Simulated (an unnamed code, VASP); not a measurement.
**Cross-check of CdTe between VASP and the unnamed code**

One calculation is typed for both programs; each brings its own data sets. How far apart do they land? The cell is taken from a series of runs on this material, whose earlier steps may have relaxed, scaled, displaced or heated it; both programs get it as it stands.

Calculated with the unnamed code; plane waves, with VASP 6.6.1 beside it; r2SCAN.

## 1. The structure

The structure is cubic, space group F-43m (No. 216). Conventional cell: a = 6.480 Å, b = 6.480 Å, c = 6.480 Å, α = 90.00°, β = 90.00°, γ = 90.00°. Cd has 4 Te at 2.81 Å nearest. Te has 4 Cd at 2.81 Å nearest. Farther neighbours and most contacts between anions are not listed.

## 2. The unnamed code: dielectric response, r2SCAN

The unnamed code runs on its default PAW (the set named soft_2) files.

The response to a field tests empty states and converges slowly with the mesh.

File input.yaml:

```yaml
crystal:
  lattice:
    - [0.0, 3.24, 3.24]
    - [3.24, 0.0, 3.24]
    - [3.24, 3.24, 0.0]
  atoms:
    - { symbol: Cd, position: [0.0, 0.0, 0.0] }
    - { symbol: Te, position: [0.25, 0.25, 0.25] }
kpoints:
  mp_grid: { grid: [6, 6, 6] }
scf:
  occupations: { method: fixed }
hamiltonian:
  xc: r2scan
  pseudopotentials: { kind: paw }
dielectric: {}
```

Started as:

```console
$ dft run input.yaml --threads 4 --pin off --max-ram 8192MiB --backend cpu --events-out ev --progress --plain --runs-dir out
```

Numbers of over 12 decimals in the logs are rounded to 6 here.

Log:

```text
Engine: dft, aarch64-unknown-linux-gnu
Pseudopotentials: kind: paw
Pseudopotential: Cd, paw, valence charge 20, recommended cutoff 500 eV (meta_gga), Cd.paw
Pseudopotential: Te, paw, valence charge 16, recommended cutoff 500 eV (meta_gga), Te.paw
Functional definition: r2SCAN
  parameter k0 = 0.174
  parameter k1 = 0.065
  parameter a1 = 4.9479
  exchange = r2scan_x(k0 = k0, k1 = k1, a1 = a1)
  correlation = r2scan_c
Crystal: 2 atoms, lattice volume = 68.024 Å³
Basis set: ecut = 500 eV, 1759 PW (Γ), exchange–correlation on 144×144×144 points (64 copies of the dense FFT grid, shifted against one another)
Bands: 22, of which v1, the nominal top of the filled ones, is band 18 counted from 1 (17 counted from 0)
Symmetry: 24 space group operations
k-points: 46 of 216 (irreducible under 4 space group operations, time reversal used)
Non-local potential: Cd, projectors of the file, l = 0: 3, l = 1: 2, l = 2: 2, l = 3: 1
Non-local potential: Te, projectors of the file, l = 0: 2, l = 1: 2, l = 2: 2, l = 3: 2
PAW form: soft (Blöchl's): semilocal exchange-correlation on the pseudo side does not see the compensation charge
PAW frozen core: Cd, regenerated for the run's functional (the file was generated under x = pbe(κ = 0.804, μ = 0.219515), c = pbe(β = 0.066725))
PAW frozen core: Te, regenerated for the run's functional (the file was generated under x = pbe(κ = 0.804, μ = 0.219515), c = pbe(β = 0.066725))
PAW one-centre angular grid: Cd, 590 points (default); XC on 160 Gauss nodes
PAW one-centre angular grid: Te, 590 points (default); XC on 160 Gauss nodes
Initial density: superposition of atomic densities (neutral atoms: chi_scale 0, normalization atom), corrected by the library's trained network
Initial wavefunctions: pseudopotential atomic-orbital guess
Functional: x = r2scan, c = r2scan; τ floored in thin density (d = 2e-4 eV/Å³)
SCF iter   1: F=—  HF=-15264.117201 eV  |F-HF|=—  |Δ(HF+E_count)|=         —  Δρ=4.47e-3  dr2=8.33e-3  dr2_τ=1.08e-2  ethr=1.77e-3  ⟨swp⟩=5.0  Hψ=3970  notcnv=0  defer=86
preconditioner: auto → none  [insulator: Δε(μ)=1.232 eV  Ē_g=12.076 eV  n_scr=14 (ndim 8)  ℏωp=19.1 eV  f_vac=0.191  ε∞_Penn≈3.5]
SCF iter   2: F=—  HF=-15264.123733 eV  |F-HF|=—  |Δ(HF+E_count)|=   6.53e-3  Δρ=2.28e-3  dr2=1.50e-3  dr2_τ=3.37e-4  ethr=2.31e-5  ⟨swp⟩=4.0  Hψ=2456  notcnv=0  defer=86
SCF iter   3: F=—  HF=-15264.124316 eV  |F-HF|=—  |Δ(HF+E_count)|=   5.83e-4  Δρ=1.07e-3  dr2=3.65e-4  dr2_τ=4.62e-5  ethr=4.17e-6  ⟨swp⟩=2.0  Hψ=1478  notcnv=0  defer=86
SCF iter   4: F=—  HF=-15264.124511 eV  |F-HF|=—  |Δ(HF+E_count)|=   1.94e-4  Δρ=1.00e-4  dr2=6.05e-6  dr2_τ=3.39e-7  ethr=1.01e-6  ⟨swp⟩=2.0  Hψ=1938  notcnv=0  defer=86
SCF iter   5: F=—  HF=-15264.124532 eV  |F-HF|=—  |Δ(HF+E_count)|=   2.15e-5  Δρ=2.66e-5  dr2=1.92e-7  dr2_τ=1.87e-8  ethr=1.68e-8  ⟨swp⟩=2.2  Hψ=1763  notcnv=0  defer=45
SCF iter   6: F=—  HF=-15264.124534 eV  |F-HF|=—  |Δ(HF+E_count)|=   1.60e-6  Δρ=5.49e-6  dr2=7.36e-9  dr2_τ=1.09e-9  ethr=5.33e-10  ⟨swp⟩=2.7  Hψ=1885  notcnv=0
SCF iter   7: F=—  HF=-15264.124534 eV  |F-HF|=—  |Δ(HF+E_count)|=   7.82e-9  Δρ=5.83e-7  dr2=1.08e-10  dr2_τ=1.20e-11  ethr=2.05e-11  ⟨swp⟩=2.6  Hψ=1840  notcnv=0
SCF iter   8: F=-15264.124534 eV  HF=-15264.124534 eV  |F-HF|=1.82e-12  |Δ(HF+E_count)|=  2.91e-11  Δρ=6.11e-8  dr2=9.24e-13  dr2_τ=3.53e-13  ethr=1.00e-12  ⟨swp⟩=5.0  Hψ=3614  notcnv=0
SCF 1 converged in 8 iterations: F = -15264.124534 eV  dr2 = 9.24e-13
  greatest PAW one-centre occupation: 1.001 electrons in one spin orbital (limit 2), on the Cd atom at site 0 (counted from 0), in its partial waves of l = 1
NSCF: frozen V_eff on 2 k-points
DFPT response loops at Γ: preconditioner auto → none (the input reference at scf.mixing.eps_inf says where Resta's filter doesn't serve); β = 0.50; Broyden in place of MSR1
── the response to a field inside a basis, on 8×8×8 k-points: an SCF that follows is theirs, and a resumed run solves both again ──
Bands: 19, of which v1, the nominal top of the filled ones, is band 18 counted from 1 (17 counted from 0)
k-points: 60
Initial density: handed on by an earlier stage of this run
Initial wavefunctions: pseudopotential atomic-orbital guess (no wavefunctions were taken with the density)
Eigensolver: Dense (60 Hₖ)
SCF iter   1: F=—  HF=-15264.123335 eV  |F-HF|=—  |Δ(HF+E_count)|=         —  Δρ=1.98e-4  dr2=2.14e-5  dr2_τ=1.42e-5  ethr=1.00e-1
preconditioner: auto → none  [insulator: Δε(μ)=1.378 eV  Ē_g=9.924 eV  n_scr=14 (ndim 8)  ℏωp=19.1 eV  f_vac=0.188  ε∞_Penn≈4.7]
SCF iter   2: F=—  HF=-15264.123337 eV  |F-HF|=—  |Δ(HF+E_count)|=   2.64e-6  Δρ=8.94e-5  dr2=1.90e-6  dr2_τ=5.16e-7  ethr=5.94e-8
SCF iter   3: F=—  HF=-15264.123339 eV  |F-HF|=—  |Δ(HF+E_count)|=   1.48e-6  Δρ=3.92e-5  dr2=3.51e-7  dr2_τ=9.71e-8  ethr=5.28e-9
SCF iter   4: F=-15264.123339 eV  HF=-15264.123339 eV  |F-HF|=2.96e-8  |Δ(HF+E_count)|=   2.35e-7  Δρ=9.65e-6  dr2=1.77e-8  dr2_τ=4.05e-9  ethr=9.76e-10
SCF 1 converged in 4 iterations: F = -15264.123339 eV  dr2 = 1.77e-8
DFPT response loops at Γ: mixed as the last ones told, above
SCF converged after 8 iterations
Free energy (F): -15264.124534 eV
Harris-Foulkes:  -15264.124534 eV  (|F-HF|=1.82e-12)
Internal energy: -15264.124534 eV  (E = F + TS)
E sigma→0 (E₀):  -15264.124534 eV
Fermi energy:    7.218203 eV
--- Per-component energies (eV) ---
  E_band       = -827.027987
  E_kinetic    = 686.010265
  E_local      = -5420.726735  (includes V_loc(G=0)·N_el)
  E_nonlocal   = -275.709622
  E_hartree    = 2735.164242
  E_xc         = -283.668308
  E_vxc        = -357.905891  (∫ρ·V_xc dr)
  E_paw        = -8792.890143  (= ΣΔE_a)
  E_vpaw       = -953.260043  (= ΣTr[D̂ρ^β])
  E_aug_tail   = -0.000032  (compensation charges beyond the density's cutoff)
  E_vtau       = 24.235622  (kinetic-family band-sum trace: ∫τ·v_τ [+ j·A + Jᵃ·Aᵃ] dr)
  E_ewald      = -3912.024287
  E_core_change = -0.279915  (= ΣΔE_core)
  E_smearing   = -0.000000  (= −TS)
  E_closure    = 0.000000  (closes the sum)
  Σ components = -15264.124534   (vs F -15264.124534, Δ=0.00e0)
--- Band table (eV; the first three rows and the last of 46) ---
  k-point 0: bands = [... 14 lower, -1.0966, 7.2182, 7.2182, 7.2182, 8.4981, 12.2708, 12.2708, 12.2708]
  k-point 1: bands = [... 14 lower, -1.0976, 5.5406, 6.9886, 6.9886, 9.5158, 12.3575, 12.6163, 12.6163]
  k-point 2: bands = [... 14 lower, -0.9829, 3.6154, 6.6002, 6.6002, 9.5805, 12.8828, 12.8828, 13.9034]
  k-point 45: bands = [... 14 lower, -0.5531, 3.0149, 4.7883, 5.5897, 11.3308, 12.1791, 13.4291, 15.0030]
--- Dielectric response (ions clamped): 3 representative field directions + reference, inside a basis on a mesh of 512 k-points (Σ response iterations 18) ---
  ε∞ (high-frequency dielectric tensor):
        7.450475     0.000000    -0.000000
        0.000000     7.450475     0.000000
       -0.000000     0.000000     7.450475
  Born effective charges Z* (e; rows j = field, columns β = displacement):
    site 0:
         2.18771   -0.00000   -0.00000
         0.00000    2.18771   -0.00000
         0.00000    0.00000    2.18771
    site 1:
        -2.18771    0.00000    0.00000
        -0.00000   -2.18771    0.00000
        -0.00000   -0.00000   -2.18771
  Z* charge neutrality: 8.119e-4 e pre-enforcement
  solved inside a basis spanned on kpoints, on 8×8×8 k-points transformed towards the longest dipole: ε∞ is read to err by 2.3e-2, Z* by 2.1e-2 e (field_mesh: kpoints solves on kpoints); Z* is corrected for what the basis lacks
```

It took 54 s on 4 threads of Arm Neoverse V1, shared host; peak memory 1.2 GiB.

(Part 1 of 2 ends here.)

[Lines on the potential files, build, host, timing and source positions are cut from VASP's logs without a mark.]

[Logs are printed without paths, hosts, clocks, repeated set-up lines and the standing remarks that a program may print on its own settings, such as how far it seeks lower states.]

[Hosts, paths, dates, database ids (printed as entryN), source tags and the programs' standing remarks are cut or masked in the printed files.]

[VASP runs that did not converge can be left out without a line of their own.]
